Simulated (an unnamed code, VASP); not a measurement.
## ZrO2 in VASP and in the unnamed code

```
CELL_PARAMETERS angstrom
3.59610 0.00000 0.00000
0.00000 3.59610 0.00000
0.00000 0.00000 5.17700
ATOMIC_POSITIONS crystal
Zr 0.50000 0.50000 0.50000
Zr 0.00000 0.00000 0.00000
O 0.50000 0.00000 0.79700
O 0.50000 0.00000 0.29700
O 0.00000 0.50000 0.70300
O 0.00000 0.50000 0.20300
```

Alike in both runs: task relaxation of cell and atoms; functional PBE; k mesh 7 × 7 × 5; occupations fermi-dirac, width 0.05 eV; no spin polarisation.

```csv
,VASP,unnamed code
version,VASP 6.6.1,unnamed code
potentials or method,"VASP PAW PBE potentials, release 64 (Zr_sv, O)",unnamed-code PAW
plane-wave cutoff (eV),600,420
valence electrons in the cell,48,48
```

|  | VASP | unnamed code | unnamed code less VASP |
| --- | --- | --- | --- |
| gap on the k mesh at the Fermi level, each at its own relaxed structure (eV) | 4.02 | 4.05 | +0.031 |
| relaxed volume (Å³/atom) | 11.52 | 11.54 | +0.024 |
| relaxed cell length with the largest relative difference (Å) | 5.267 | 5.282 | +0.0146 |
| energy change over the relaxation (meV/atom) | -7 | -7 | -0.5 |

Caveats: an odd mesh through Γ misses points on the zone boundary, where band edges often lie (VASP); odd divisions of the mesh miss points on the zone boundary, where band edges often lie, so the gap on the mesh can be too wide (unnamed code); the plane-wave basis is chosen anew once the cell has moved, so the energies of steps on either side of that aren't comparable (unnamed code); the pressure holds a Pulay correction of +0.7 GPa for the finite cutoff (unnamed code). Zero-point motion and thermal expansion aren't in these numbers. PBE usually gives volumes a little too large and moduli too small.

Cost of the runs:

|  | VASP | unnamed code |
| --- | --- | --- |
| wall time | not given | 59 s |
| run on | 1 core | 2 threads |
| processor | Intel Xeon 6975P-C (Granite Rapids) | Intel Xeon at 2.5 GHz (Skylake/Cascade Lake) |
| launch command | `mpirun -np 1 vasp_std > vasp.out` | `dft run input.yaml --threads 2 --pin off --max-ram 5632MiB --backend cpu --events-out ev --progress --plain --runs-dir out` |

Each time is that of a single run on a shared host, so it is rough. The unnamed code's time covers its whole relaxation, of 8 steps. The unnamed code was a development build. These times show the scale of the cost.
